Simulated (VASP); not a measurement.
## CuO (Tenorite) under changes of volume

One of the cells (10.296 Å³/atom); the others are scaled copies at fixed shape and fractional positions:

```
Cu O
1.0
     2.04831   -1.98160    0.15612
     2.04831    1.98160    0.15612
    -0.39413    0.00000    5.04306
Cu O
2 2
Direct
  0.49424 0.99420 0.50178
  0.99420 0.49424 0.00178
  0.49330 0.49526 0.75192
  0.49526 0.49330 0.25192
```

```yaml
Program: VASP 6.6.1
Functional: LDA
Potentials_or_basis: VASP PAW LDA potentials, release 64 (Cu, O)
Cutoff: 520 eV
k_mesh: 8 × 8 × 4
Occupations: fermi-dirac, width 0.05 eV
Spin: no spin polarisation
```

```csv
volume (Å³/atom),energy over the lowest point (meV/atom),pressure (GPa),largest force (eV/Å)
9.884,?,?,?
10.090,3.21,4.5,0.016
10.296,0.00,0.4,0.016
10.502,1.82,-3.4,0.016
10.708,8.13,-6.7,0.015
```

Problem. What does the run at 9.884 Å³/atom give?

Solution. Energy over the lowest point 12.08 meV/atom; pressure 9.2 GPa; largest force 0.017 eV/Å.

Worked out: A Birch-Murnaghan fit of order 2 (a polynomial in V^(-2/3)) to the other rows has its minimum at 10.32 Å³/atom with B0 = V·E''(V) = 192 GPa at fixed shape and positions, which overstates the stiffness. It gives 11.93 meV/atom at 9.884 Å³/atom, against the run's 12.08, and -dE/dV = 9.1 GPa, against 9.2.

Energies are extrapolated to zero smearing.

Caveats: the run has no spin polarisation.

Timing: 5 timed runs behind this (LDA equation of state; inputs of 4 atoms) took 20 to 21 s of wall time each (median 21 s), on 2 MPI ranks of AMD EPYC 9R45 (Zen 5). Launch command: `mpirun -np 2 vasp_std > vasp.out`. The hosts were shared with other jobs, which can slow a run.
